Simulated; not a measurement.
Ge2Mo, 3 atoms in the cell. The structure is tetragonal, space group I4/mmm (No. 139). The conventional cell has a = 3.320 Å, b = 3.320 Å, c = 8.186 Å, α = 90.00°, β = 90.00°, γ = 90.00°. Mo (site symmetry 4/mmm) is surrounded by 10 Ge at 2.70 to 2.77 Å. Around Ge (site symmetry 4mm) lie 5 Ge at 2.65 to 2.76 Å and 5 Mo at 2.70 to 2.77 Å. The cell comes from a database or a generator and needn't be the stable form of this composition.

```yaml
Program: an electronic-structure code
Task: projected density of states
Functional: PBEsol
Potentials_or_basis: built-in PAW
Cutoff: "420 eV (not typed: the program's choice for these potentials)"
k_mesh: 11 × 11 × 11
Occupations: fermi-dirac, width 0.05 eV
Spin: no spin polarisation
Hubbard_terms: Mo d U = 6 eV
Hubbard_projectors: ortho-atomic (the default)
Double_counting: fll (the default)
```

Potentials or basis: built-in PAW.

Run with:

```sh
$ dft run input.yaml --threads 2 --pin off --max-ram 5632MiB --backend cpu --events-out ev --progress --plain --runs-dir out
```

Hardware: 2 threads of Intel(R) Xeon(R) Processor @ 2.50GHz (Skylake/Cascade Lake), with other jobs on the host.

Q: How long does it take, and how much memory?

A: It took 33 s on 2 threads of Intel(R) Xeon(R) Processor @ 2.50GHz (Skylake/Cascade Lake), with other jobs on the host, peak memory 0.71 GiB. Counts: scf iterations 10, plane waves 897, k points 126, bands 28.
